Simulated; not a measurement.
# CuPd (R-3m): notebook

One crystal, CuPd, is run at these levels: PBEsol; tasks: single point, equation of state.

Program: an electronic-structure code. These are calculated values, not measurements. Logs are shortened: lines on timing, memory, paths and dates and some standing lists are left out, and cuts for length are marked.

## Step 1: The structure

Symmetry: R-3m, No. 166, trigonal system. The conventional cell has a = 2.709 Å, b = 2.709 Å, c = 12.657 Å, α = 90.00°, β = 90.00°, γ = 120.00°. Pd (site symmetry -3m) is surrounded by 6 Cu at 2.63 Å and 6 Pd at 2.71 Å. Cu (site symmetry -3m) is surrounded by 6 Pd at 2.63 Å and 6 Cu at 2.71 Å.

The cell comes from a database or a generator and needn't be the stable form of this composition.

## Step 2: Single point, PBEsol, 12.60 Å³/atom (volume scaled by 0.94)

Input file input.yaml:

```yaml
crystal:
  lattice:
    - [1.3269244229, 0.7661001727, 4.132829516]
    - [-1.3269244229, 0.7661001727, 4.132829516]
    - [0.0, -1.5322003455, 4.132829516]
  atoms:
    - { symbol: Pd, position: [0.5, 0.5, 0.5] }
    - { symbol: Cu, position: [0.0, 0.0, 0.0] }
kpoints:
  mp_grid: { grid: [11, 11, 11] }
scf:
  occupations: { method: fermi_dirac, width: 0.05 }
hamiltonian:
  xc: pbesol
  pseudopotentials: { kind: all_electron, lapw: { basis_error: 0.001 } }
output:
  forces: true
  stress: true
  eigenvalues: true
```

Potentials or basis: all-electron LAPW, scalar-relativistic.

Launch:

```
$ dft run input.yaml --threads 1 --pin off --max-ram 3072MiB --backend cpu --events-out ev --progress --plain --runs-dir out
```

What it wrote:

```text
Warning: RAYON_NUM_THREADS=1 ignored (pool sized by the plan → 1); use --threads N
LAPW: plane waves up to 8.875 Å⁻¹, error target 1.0e-3 eV per atom; small_component_spin mean_spin; Cu in spheres of 1.268 Å, 19 of its electrons in bands, Dirac shells []; Pd in spheres of 1.304 Å, 28 of its electrons in bands, Dirac shells [] (how accurate: hamiltonian.pseudopotentials.lapw.basis_error, Limitations)
Engine: dft, x86_64-unknown-linux-gnu
Pseudopotentials: kind: all_electron
Pseudopotential: Pd, LAPW, valence charge 28, lapw/all_electron/scalar/gaussian/Pd, Koelling and Harmon's equation, gaussian nucleus
Pseudopotential: Cu, LAPW, valence charge 19, lapw/all_electron/scalar/gaussian/Cu, Koelling and Harmon's equation, gaussian nucleus
Functional definition: PBEsol
  exchange = pbesol_x
  correlation = pbesol_c
Crystal: 2 atoms, lattice volume = 25.208 Å³
Basis set: ecut = 300.11563991669163 eV, 299 PW (Γ), FFT grids on a1−a3, a2−a3, a3, exchange–correlation at level 2
Bands: 29, of which v1, the nominal top of the filled ones, is band 24 counted from 1 (23 counted from 0)
Symmetry: 12 space group operations
Space group: R-3m (ITA 166), of the structure as read, at distance tolerance 2.9e-5 Å
k-points: 146 of 1331
Non-local potential: Pd, projectors of the file, none
Non-local potential: Cu, projectors of the file, none
Initial density: superposition of atomic densities (chi_scale 0.1, normalization cell, long waves kept (reshape's long-wave potential 0.00 eV rms))
Initial wavefunctions: plane waves of lowest kinetic energy (no species holds an atomic orbital)
Functional: x = pbesol(κ = 0.804, μ = 0.12345679012345678), c = pbesol(β = 0.046)
iter 1 solved again at ethr=4.52e-3 eV; its pass at ethr=1.00e-1 eV (dr2=2.12e0 eV) is discarded
SCF iter   1: F=—  HF=-182240.723581 eV  |F-HF|=—  |Δ(HF+E_count)|=         —  Δρ=7.44e-2  dr2=2.13e0  ethr=4.52e-3  ⟨swp⟩=2.0  Hψ=27779  notcnv=0
preconditioner: auto → Kerker (q_TF=auto, 3.027 Å⁻¹)  [metal: Δε(μ)=0.018 eV  Ē_g=11.815 eV  σ=0.050 eV  W_gap=0.09  n_scr=14 (ndim 8)  ℏωp=33.9 eV  f_vac=0.000  D(μ)=1.48/eV (n_scr^D=16)]
iter 2 solved again at ethr=1.31e-4 eV; its pass at ethr=4.52e-3 eV (dr2=6.15e-2 eV) is discarded
SCF iter   2: F=—  HF=-182239.414209 eV  |F-HF|=—  |Δ(HF+E_count)|=    1.31e0  Δρ=1.41e-2  dr2=6.16e-2  ethr=1.31e-4  ⟨swp⟩=2.0  Hψ=21274  notcnv=0
SCF iter   3: F=—  HF=-182238.590951 eV  |F-HF|=—  |Δ(HF+E_count)|=   8.23e-1  Δρ=1.59e-2  dr2=7.54e-2  ethr=1.31e-4  ⟨swp⟩=3.0  Hψ=13551  notcnv=0
SCF iter   4: F=—  HF=-182238.620561 eV  |F-HF|=—  |Δ(HF+E_count)|=         —  Δρ=1.70e-2  dr2=1.89e-1  ethr=1.31e-4  ⟨swp⟩=2.0  Hψ=11880  notcnv=0
the basis was enlarged: its passes take 356.0 KiB over the memory plan, 1 of 1 planned eigensolver slots
SCF iter   5: F=—  HF=-182238.550350 eV  |F-HF|=—  |Δ(HF+E_count)|=   7.02e-2  Δρ=5.53e-3  dr2=1.74e-2  ethr=1.31e-4  ⟨swp⟩=2.0  Hψ=11905  notcnv=0
SCF iter   6: F=—  HF=-182238.550243 eV  |F-HF|=—  |Δ(HF+E_count)|=   1.07e-4  Δρ=2.50e-3  dr2=4.91e-3  ethr=3.71e-5  ⟨swp⟩=2.0  Hψ=12138  notcnv=0
SCF iter   7: F=—  HF=-182238.548032 eV  |F-HF|=—  |Δ(HF+E_count)|=   2.21e-3  Δρ=7.38e-4  dr2=8.60e-5  ethr=1.05e-5  ⟨swp⟩=2.0  Hψ=12029  notcnv=0
SCF iter   8: F=—  HF=-182238.547951 eV  |F-HF|=—  |Δ(HF+E_count)|=   8.15e-5  Δρ=2.71e-4  dr2=4.79e-5  ethr=1.83e-7  ⟨swp⟩=2.0  Hψ=12027  notcnv=0
SCF iter   9: F=—  HF=-182238.547940 eV  |F-HF|=—  |Δ(HF+E_count)|=   1.09e-5  Δρ=7.87e-5  dr2=3.85e-6  ethr=1.02e-7  ⟨swp⟩=2.0  Hψ=12027  notcnv=0
SCF iter  10: F=—  HF=-182238.547939 eV  |F-HF|=—  |Δ(HF+E_count)|=   7.37e-7  Δρ=2.19e-5  dr2=1.45e-7  ethr=8.19e-9  ⟨swp⟩=2.0  Hψ=12027  notcnv=0
SCF iter  11: F=—  HF=-182238.547939 eV  |F-HF|=—  |Δ(HF+E_count)|=   5.22e-8  Δρ=9.34e-6  dr2=2.80e-8  ethr=3.08e-10  ⟨swp⟩=2.0  Hψ=12027  notcnv=0
SCF iter  12: F=-182238.547939 eV  HF=-182238.547939 eV  |F-HF|=1.24e-8  |Δ(HF+E_count)|=   2.22e-8  Δρ=2.28e-6  dr2=1.38e-9  ethr=5.95e-11  ⟨swp⟩=2.0  Hψ=12027  notcnv=0
SCF 1 converged in 12 iterations: F = -182238.547939 eV  dr2 = 1.38e-9
SCF converged after 12 iterations
Free energy (F): -182238.547939 eV
Harris-Foulkes:  -182238.547939 eV  (|F-HF|=1.24e-8)
Internal energy: -182238.542419 eV  (E = F + TS)
E sigma→0 (E₀):  -182238.545179 eV
Entropy (-TS):   -0.005520 eV (-2.760 meV/atom)
Fermi energy:    20.392487 eV
--- Per-component energies (eV) ---
  E_band       = -3453.893307
  E_kinetic    = 188986.292424
  E_xc         = -5660.328712
  E_electrostatic = -365564.506132  (all electrons and nuclei)
  E_smearing   = -0.005520  (= −TS)
  E_closure    = 0.000000  (closes the sum)
  E_atoms      = -182229.607671  (free atoms, spherical and without spin; not in F)
  Σ components = -182238.547939   (vs F -182238.547939, Δ=0.00e0)
  Basis errors (estimates in eV, not in F): energy 2.4e-4 per atom: plane waves 2.0e-4 (1.1e-4 summed), levels above the bands 1.4e-104, relativity 1.6e-8, radial functions 3.1e-5, core shells 2.9e-7; eigenvalues (radial functions only) 3.3e-6; not estimated: angular momenta, meshes, grids; target (lapw.basis_error) 1.0e-3; muffin-tin radii Cu 1.268 Å, Pd 1.304 Å
--- Forces (eV/Å), atoms counted from 1 ---
  atom   1  Pd     0.00000000     0.00000000    -0.00000000
  atom   2  Cu     0.00000000    -0.00000000     0.00000000
  max |Σ_I F_I| component: 2.63e-30 eV/Å
--- Stress (GPa, compression-positive) ---
        7.453907       0.000000       0.000000
       -0.000000       7.453907      -0.000000
       -0.000000      -0.000000       9.116879
  P = ⅓ Tr σ = 8.0082 GPa (80.082 kbar)
--- Band table (eV; the first three rows and the last of 146) ---
  k-point 0: bands = ["-304.2108", "-304.2108", "-304.1798", "-304.1723", "-304.1723", "-91.3497", "-63.8968", "-48.9148", "-48.8418", "-48.8418", "-29.6061", "-29.4317", "-29.4317", "11.8432", "14.8297", "17.1032", "17.1032", "17.6536", "17.6536", "17.8824", "18.7876", "18.7876", "19.9799", "19.9799", "20.8693", "27.3439", "37.5880", "40.2973", "40.5813"]
  k-point 1: bands = ["-304.2108", "-304.2108", "-304.1798", "-304.1723", "-304.1723", "-91.3493", "-63.8920", "-48.9142", "-48.8460", "-48.8429", "-29.6012", "-29.4696", "-29.4409", "12.1178", "15.0318", "16.9749", "17.2680", "17.5289", "17.7207", "17.9352", "18.6974", "18.8236", "19.0448", "19.9093", "22.0577", "27.4404", "37.5085", "38.8294", "39.9887"]
  k-point 2: bands = ["-304.2108", "-304.2108", "-304.1798", "-304.1723", "-304.1723", "-91.3481", "-63.8792", "-48.9128", "-48.8574", "-48.8458", "-29.5879", "-29.5705", "-29.4652", "12.8943", "15.5196", "16.7156", "17.1279", "17.6499", "17.9503", "18.0376", "18.1478", "18.6010", "18.9671", "19.7190", "23.6316", "27.8458", "34.5765", "38.2614", "38.8132"]
  k-point 145: bands = ["-304.2108", "-304.2108", "-304.1798", "-304.1723", "-304.1723", "-91.3492", "-63.8921", "-48.9135", "-48.8460", "-48.8429", "-29.6046", "-29.4696", "-29.4410", "14.0958", "14.3422", "16.9383", "17.1100", "17.6108", "17.7218", "18.0241", "18.1095", "18.5009", "18.6716", "19.3275", "19.5714", "34.5407", "37.0094", "37.9501", "39.5139"]
```

It took 63 s on 1 thread of Intel Xeon at 2.70GHz, shared host; peak memory 0.64 GiB.

Results:

```
Free energy            : -182238.5479 eV
Pressure               : 8.0 GPa
Band gap on the k mesh : none (metal or under the smearing width)
```

## Step 3: Single point, PBEsol, 12.87 Å³/atom (volume scaled by 0.96)

Edit input.yaml of step 2 so:

```diff
@@ -2,5 +2,5 @@
   lattice:
-    - [1.3269244229, 0.7661001727, 4.132829516]
-    - [-1.3269244229, 0.7661001727, 4.132829516]
-    - [0.0, -1.5322003455, 4.132829516]
+    - [1.336269269, 0.7714954221, 4.1619349081]
+    - [-1.336269269, 0.7714954221, 4.1619349081]
+    - [0.0, -1.5429908443, 4.1619349081]
   atoms:
```

Potentials or basis: all-electron LAPW, scalar-relativistic.

Launch:

```
$ dft run input.yaml --threads 1 --pin off --max-ram 3072MiB --backend cpu --events-out ev --progress --plain --runs-dir out
```

It took 63 s on 1 thread of Intel Xeon at 2.70GHz, shared host; peak memory 0.64 GiB.

Results (log left out):

```yaml
Free_energy: -182238.5670 eV
Pressure: 3.5 GPa
Band_gap_on_the_k_mesh: none (metal or under the smearing width)
```

## Step 4: Single point, PBEsol, 13.14 Å³/atom (volume scaled by 0.98)

Edit input.yaml of step 3 so:

```diff
@@ -2,5 +2,5 @@
   lattice:
-    - [1.336269269, 0.7714954221, 4.1619349081]
-    - [-1.336269269, 0.7714954221, 4.1619349081]
-    - [0.0, -1.5429908443, 4.1619349081]
+    - [1.3454852103, 0.7768162483, 4.1906388145]
+    - [-1.3454852103, 0.7768162483, 4.1906388145]
+    - [0.0, -1.5536324968, 4.1906388145]
   atoms:
```

Launch:

```
$ dft run input.yaml --threads 1 --pin off --max-ram 3072MiB --backend cpu --events-out ev --progress --plain --runs-dir out
```

Wall time 55 s (1 thread of Intel Xeon at 2.70GHz, shared host); peak memory 0.64 GiB.

The run converged. Its results:

- Free energy: -182238.5718 eV
- Pressure: -0.5 GPa
- Band gap on the k mesh: none (metal or under the smearing width)

## Step 5: Single point, PBEsol, 13.41 Å³/atom

Edit input.yaml of step 4 so:

```diff
@@ -2,5 +2,5 @@
   lattice:
-    - [1.3454852103, 0.7768162483, 4.1906388145]
-    - [-1.3454852103, 0.7768162483, 4.1906388145]
-    - [0.0, -1.5536324968, 4.1906388145]
+    - [1.3545766024, 0.782065166, 4.2189548006]
+    - [-1.3545766024, 0.782065166, 4.2189548006]
+    - [0.0, -1.5641303321, 4.2189548006]
   atoms:
```

Launch:

```
$ dft run input.yaml --threads 1 --pin off --max-ram 3072MiB --backend cpu --events-out ev --progress --plain --runs-dir out
```

It took 56 s on 1 thread of Intel Xeon at 2.70GHz, shared host; peak memory 0.64 GiB.

Results (log left out):

```yaml
Free_energy: -182238.5641 eV
Pressure: -4.0 GPa
Band_gap_on_the_k_mesh: none (metal or under the smearing width)
```

## Step 6: Single point, PBEsol, 13.68 Å³/atom (volume scaled by 1.02)

Edit input.yaml of step 5 so:

```diff
@@ -2,5 +2,5 @@
   lattice:
-    - [1.3545766024, 0.782065166, 4.2189548006]
-    - [-1.3545766024, 0.782065166, 4.2189548006]
-    - [0.0, -1.5641303321, 4.2189548006]
+    - [1.3635475698, 0.7872445565, 4.2468957129]
+    - [-1.3635475698, 0.7872445565, 4.2468957129]
+    - [0.0, -1.574489113, 4.2468957129]
   atoms:
```

Potentials or basis: all-electron LAPW, scalar-relativistic.

Launch:

```
$ dft run input.yaml --threads 1 --pin off --max-ram 3072MiB --backend cpu --events-out ev --progress --plain --runs-dir out
```

It took 61 s on 1 thread of Intel Xeon at 2.70GHz, shared host; peak memory 0.64 GiB.

Results (log left out):

```
Free energy            : -182238.5453 eV
Pressure               : -7.1 GPa
Band gap on the k mesh : none (metal or under the smearing width)
```

## Step 7: Single point, PBEsol, 13.94 Å³/atom (volume scaled by 1.04)

Edit input.yaml of step 6 so:

```diff
@@ -2,5 +2,5 @@
   lattice:
-    - [1.3635475698, 0.7872445565, 4.2468957129]
-    - [-1.3635475698, 0.7872445565, 4.2468957129]
-    - [0.0, -1.574489113, 4.2468957129]
+    - [1.3724020229, 0.7923566773, 4.2744737305]
+    - [-1.3724020229, 0.7923566773, 4.2744737305]
+    - [0.0, -1.5847133548, 4.2744737305]
   atoms:
```

Launch:

```
$ dft run input.yaml --threads 1 --pin off --max-ram 3072MiB --backend cpu --events-out ev --progress --plain --runs-dir out
```

It took 49 s on 1 thread of Intel Xeon at 2.70GHz, shared host; peak memory 0.63 GiB.

The run converged. Its results:

```
Free energy            : -182238.5168 eV
Pressure               : -9.8 GPa
Band gap on the k mesh : none (metal or under the smearing width)
```

## Step 8: Single point, PBEsol, 14.21 Å³/atom (volume scaled by 1.06)

Edit input.yaml of step 7 so:

```diff
@@ -2,5 +2,5 @@
   lattice:
-    - [1.3724020229, 0.7923566773, 4.2744737305]
-    - [-1.3724020229, 0.7923566773, 4.2744737305]
-    - [0.0, -1.5847133548, 4.2744737305]
+    - [1.3811436728, 0.7974036712, 4.3017004119]
+    - [-1.3811436728, 0.7974036712, 4.3017004119]
+    - [0.0, -1.5948073425, 4.3017004119]
   atoms:
```

Launch:

```
$ dft run input.yaml --threads 1 --pin off --max-ram 3072MiB --backend cpu --events-out ev --progress --plain --runs-dir out
```

Run time: 59 s. Hardware: 1 thread of Intel Xeon at 2.70GHz, shared host; peak memory 0.63 GiB.

It converged, with:

```
Free energy            : -182238.4798 eV
Pressure               : -12.2 GPa
Band gap on the k mesh : none (metal or under the smearing width)
```

## Step 9: Equation of state, PBEsol

Potentials or basis: all-electron LAPW, scalar-relativistic.

No new run: the results of the series are fitted here.

Results:

```
Equilibrium volume                        : 13.10 Å³/atom
Bulk modulus at fixed shape and positions : 186 GPa
Pressure derivative of the bulk modulus   : 5.3
```

Energy against volume, from the lowest point:
```tsv
volume (Å³/atom)	energy (meV/atom)
12.604	11.93
12.872	2.41
13.140	0.00
13.408	3.87
13.676	13.26
13.945	27.50
14.213	46.00
```

Caveat: the cell was scaled at fixed shape and fractional positions, which overstates the stiffness of a crystal with free parameters, most of all of layers and chains.
